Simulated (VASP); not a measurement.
# PbS: 2 changes to a working input (nudged elastic band)

PbS, Cmc2_1 (no. 36), 4 atoms in the cell. PBE, nudged elastic band; PAW potentials Pb_d, S (PBE set).

This input works:

INCAR.step1:
```
PREC = Normal
ENCUT = 300
EDIFF = 1E-6
ISMEAR = 0
SIGMA = 0.05
LREAL = F
LASPH = T
NELM = 100
ALGO = Normal
LWAVE = F
LCHARG = F
IBRION = 2
NSW = 100
ISIF = 2
EDIFFG = -0.02
POTIM = 0.5
KPAR = 6
```

INCAR.step3:
```
PREC = Normal
ENCUT = 300
EDIFF = 1E-6
ISMEAR = 0
SIGMA = 0.05
LREAL = F
LASPH = T
NELM = 100
ALGO = Normal
LWAVE = F
LCHARG = F
IBRION = 1
POTIM = 0.3
NSW = 100
EDIFFG = -0.05
SPRING = -5
IMAGES = 3
KPAR = 2
```

KPOINTS:
```
k-points
0
Gamma
  6 6 3
```

00/POSCAR:
```
PbS
1.0
    2.0569418400     -3.5658292650      0.0000000000
    2.0569418400      3.5658292650      0.0000000000
    0.0000000000      0.0000000000      7.5599447400
Pb S
2 2
Direct
    0.9991531766      0.0008468234      0.0147672762
    0.0008468234      0.9991531766      0.5147672762
    0.3327637791      0.6672362209      0.8060327238
    0.6672362209      0.3327637791      0.3060327238
```

01/POSCAR:
```
PbS
1.0
    2.0569418400     -3.5658292650      0.0000000000
    2.0569418400      3.5658292650      0.0000000000
    0.0000000000      0.0000000000      7.5599447400
Pb S
2 2
Direct
    0.9994975252      0.0005024748      0.0250840603
    0.0005024748      0.9994975252      0.5250840603
    0.3328326601      0.6671673399      0.7957159397
    0.6671673399      0.3328326601      0.2957159397
```

02/POSCAR:
```
PbS
1.0
    2.0569418400     -3.5658292650      0.0000000000
    2.0569418400      3.5658292650      0.0000000000
    0.0000000000      0.0000000000      7.5599447400
Pb S
2 2
Direct
    0.9998418738      0.0001581262      0.0354008444
    0.0001581262      0.9998418738      0.5354008444
    0.3329015411      0.6670984589      0.7853991556
    0.6670984589      0.3329015411      0.2853991556
```

03/POSCAR:
```
PbS
1.0
    2.0569418400     -3.5658292650      0.0000000000
    2.0569418400      3.5658292650      0.0000000000
    0.0000000000      0.0000000000      7.5599447400
Pb S
2 2
Direct
    1.0001862224     -0.0001862224      0.0457176285
   -0.0001862224      1.0001862224      0.5457176285
    0.3329704221      0.6670295779      0.7750823715
    0.6670295779      0.3329704221      0.2750823715
```

04/POSCAR:
```
PbS
1.0
    2.0569418400     -3.5658292650      0.0000000000
    2.0569418400      3.5658292650      0.0000000000
    0.0000000000      0.0000000000      7.5599447400
Pb S
2 2
Direct
    1.0005305710     -0.0005305710      0.0560344127
   -0.0005305710      1.0005305710      0.5560344127
    0.3330393030      0.6669606970      0.7647655873
    0.6669606970      0.3330393030      0.2647655873
```

POSCAR.step1:
```
PbS
1.0
    2.0569418400     -3.5658292650      0.0000000000
    2.0569418400      3.5658292650      0.0000000000
    0.0000000000      0.0000000000      7.5599447400
Pb S
2 2
Direct
    0.9989683400      0.0010316600      0.0132681900
    0.0010316600      0.9989683400      0.5132681900
    0.3328545200      0.6671454800      0.8075318100
    0.6671454800      0.3328545200      0.3075318100
```

POSCAR.step2:
```
PbS
1.0
    2.0569418400     -3.5658292650      0.0000000000
    2.0569418400      3.5658292650      0.0000000000
    0.0000000000      0.0000000000      7.5599447400
Pb S
2 2
Direct
    1.0072216200      0.0051583000     -0.0132681900
    0.0051583000      1.0072216200      0.4867318100
    0.3400021066      0.6723778134      0.6924681900
    0.6723778134      0.3400021066      0.1924681900
```

Commands (each step's output is kept before the next begins):
```
cat potpaw_PBE.64/Pb_d/POTCAR potpaw_PBE.64/S/POTCAR > POTCAR
cp INCAR.step1 INCAR
cp POSCAR.step1 POSCAR
mpirun -np 6 vasp_std > vasp.out
cp POSCAR.step2 POSCAR
mpirun -np 6 vasp_std > vasp.out
# 00 and 04 hold the relaxed ends; the images between are interpolated (pair-distance (IDPP))
cp INCAR.step3 INCAR
mpirun -np 6 vasp_std > vasp.out
```

Change A:

```
(step 3)
- NSW = 100
+ NSW = 4
```

Change B:

```
(step 3)
- SPRING = -5
+ SPRING = -200
```

How does each of the changed runs end?

## Answer

- A: The run ends normally, and stays near the working input's results: barrier within 0.02 eV.
- B: The run ends normally, and stays near the working input's results: barrier within 0.02 eV.

Wall times with 4 atoms in the input: PBE path search (3 runs), 48 to 52 s each; PBE relaxation, 15 min. They ran on 6 MPI ranks of Intel Xeon Platinum 8259CL (Skylake/Cascade Lake). Each time covers all that its run computed. The hosts were shared with other jobs, which can slow a run.
